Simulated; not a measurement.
# Defect calculation, host GaN

These are results of DFT PBE, scalar-relativistic, plane waves, PAW, not measurements. Run with 420 eV cutoff, 2×2×2 k-mesh, Gaussian smearing of 0.01 eV, collinear spin in charge 0 alone.

Host crystal, relaxed:

```cif
data_structure
_symmetry_space_group_name_H-M 'P 1'
_symmetry_Int_Tables_number 1
_cell_length_a 3.2184
_cell_length_b 3.2184
_cell_length_c 5.2432
_cell_angle_alpha 90.000
_cell_angle_beta 90.000
_cell_angle_gamma 120.000
_cell_volume 47.03
loop_
_atom_site_label
_atom_site_type_symbol
_atom_site_fract_x
_atom_site_fract_y
_atom_site_fract_z
_atom_site_occupancy
Ga1 Ga 0.66667 0.33333 0.49913 1
Ga2 Ga 0.33333 0.66667 0.99913 1
N1 N 0.66667 0.33333 0.87587 1
N2 N 0.33333 0.66667 0.37587 1
```

Supercell of 72 atoms, rows in host cell vectors: -3 -3 0; 3 0 0; 0 0 2. Atoms relax at the host's cell from a start displaced at random by 0.06 Å near the defect, so other minima may exist. The cell is small, so energies carry finite-size errors of tenths of an eV. The host's Kohn–Sham gap is 1.71 eV. Atoms are taken from and returned to the elements' standard states. Charged cells are corrected for image charges with the computed static dielectric tensor (mean 10.9) and aligned with the host's potential at far atoms (alignment terms reach 0.03 eV). No band-filling term is added, and the Fermi level counts from the host's valence band top.

The defect is a foreign atom on a Ga site at (0.667, 0.333, 0.499) of the host cell.

| charge | E_f at the valence band top (eV) | over the neutral state (eV) | moment (μB) | largest move (Å) | atoms near the site |
| --- | --- | --- | --- | --- | --- |
| 0 | 2.31 | 0.00 | 0.23 | 0.06 | 1 N at 2.02 Å, 3 N at 2.03 Å |
| -1 | 2.62 | 0.31 | 0.00 | 0.08 | 3 N at 2.03 Å, 1 N at 2.04 Å |

Among the charges computed the stable one is 0 at the valence band top, changing to -1 at 0.31 eV. In charge 0 the cell has partly filled bands: a level of the defect may be part filled, the carrier may sit in the host's bands, or levels may cross between the k points, so transitions that involve it are doubtful. Fractional moments come from partly filled bands of the small cell.

**Question.** Which element is it? Judge by the nearest distance in charge 0 and covalent radii.
A. Zn
B. S
C. Na
D. K
E. Ba

**Answer.** A. The nearest neighbour is N at 2.02 Å, and the summed covalent radii with N are 2.86 Å for Ba, 2.74 Å for K, 2.37 Å for Na, 1.76 Å for S, 1.93 Å for Zn, so Zn fits best. Bonds can miss such sums by a tenth of an ångström or more.

Cost: 3 runs of about 2.2 core-hours in all, on Intel Xeon Processor @ 2.50GHz (Skylake/Cascade Lake) (shared hosts).